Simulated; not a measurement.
The system is CuO.

```
CELL_PARAMETERS angstrom
0.00000 2.11656 2.11656
2.11656 0.00000 2.11656
2.11656 2.11656 0.00000
ATOMIC_POSITIONS crystal
Cu 0.02950 0.02810 0.90803
O 0.47050 0.47190 0.59197
```

The cell comes from a database or a generator and needn't be the stable form of this composition.

The cell isn't the ideal one: atom 2 moved 0.45 Å.

Program: an electronic-structure code. Alike in all runs: task single point; level HSE06 form with a typed share of exact exchange; potentials or basis built-in PAW; no spin polarisation; cell atom 2 moved 0.45 Å; k mesh 6 × 6 × 6; cutoff (eV) 420; smearing fermi-dirac 0.05 eV; the mesh is coarse, so values aren't converged. Hardware: 2 threads of Arm Neoverse V1, on a shared host.

Order these runs on this cell by their wall time, lowest first.
A. share of exact exchange 0.15
B. share of exact exchange 0.5
C. share of exact exchange 0

C (1.9 s), A (35 s), B (130 s).

Caveats: all runs use coarse meshes; an odd number of electrons without spin polarisation forces a metal; a magnetic or distorted state may lie lower; the run has no spin polarisation.
